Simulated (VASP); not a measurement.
Set up this calculation in VASP 6.6.1, as the native input.

| Item | Value |
| --- | --- |
| Task | single point |
| Functional | r2SCAN |
| Potentials or basis | VASP PAW PBE potentials, release 64 (Ca_sv, F) |
| Cutoff | 520 eV |
| k mesh | 8 × 8 × 8 |
| Occupations | gaussian, width 0.05 eV |
| Spin | no spin polarisation |
| Dipole correction | no |
| Further INCAR settings | ALGO = Normal; EDIFF = 1e-06; NBANDS = 19 |

CaF2:

```
Ca F
1.0
     0.00000    2.51275    2.51275
     2.51275    0.00000    2.51275
     2.51275    2.51275    0.00000
Ca F
1 2
Direct
  0.00000 0.00000 0.00000
  0.25000 0.25000 0.25000
  0.75000 0.75000 0.75000
```

The cell isn't the ideal one: strain -0.080 along x and y, -0.080 along z, atoms carried along.

One way to write it, as run:

POSCAR

```
CaF2
1.0
    0.0000000000      2.5127500000      2.5127500000
    2.5127500000      0.0000000000      2.5127500000
    2.5127500000      2.5127500000      0.0000000000
Ca F
1 2
Direct
    0.0000000000      0.0000000000      0.0000000000
    0.2500000000      0.2500000000      0.2500000000
    0.7500000000      0.7500000000      0.7500000000
```

INCAR.step1

```
SYSTEM = CaF2
ALGO = Normal ; EDIFF = 1E-4
ENCUT = 520 ; GGA = PE
ISMEAR = 0 ; LASPH = .True.
LCHARG = .False. ; LREAL = .False.
LWAVE = .True. ; NBANDS = 19
NELM = 80 ; PREC = Accurate
SIGMA = 0.05
```

INCAR.step2

```
SYSTEM = CaF2
ALGO = Normal ; EDIFF = 1E-6
ENCUT = 520 ; ISIF = 2
ISMEAR = 0 ; ISTART = 1
LASPH = .True. ; LCHARG = .False.
LMIXTAU = .True. ; LREAL = .False.
LWAVE = .False. ; METAGGA = R2SCAN
NBANDS = 19 ; NELM = 80
PREC = Accurate ; SIGMA = 0.05
```

KPOINTS

```
k-points
0
Gamma
  8 8 8
  0 0 0
```

Potentials or basis: VASP PAW PBE potentials, release 64 (Ca_sv, F).

Run with:

```sh
$ cat potpaw_PBE.64/Ca_sv/POTCAR potpaw_PBE.64/F/POTCAR > POTCAR
$ cp INCAR.step1 INCAR
$ mpirun -np 1 vasp_std > vasp.out
$ cp INCAR.step2 INCAR
$ mpirun -np 1 vasp_std > vasp.out
```

Results of the run:

```json
{
  "Pressure": "38.4 GPa",
  "Band gap on the k mesh": "9.42 eV, direct"
}
```

Caveat: so large a pressure means that the cell lies far from this level's equilibrium, or that cutoff or potentials fall short; the potentials were made for another functional, which shifts forces and pressure.

Run time: 51 s on 1 thread of AMD EPYC 9R45 96-Core Processor (Zen 5), with other jobs on the host, peak memory 0.14 GiB.
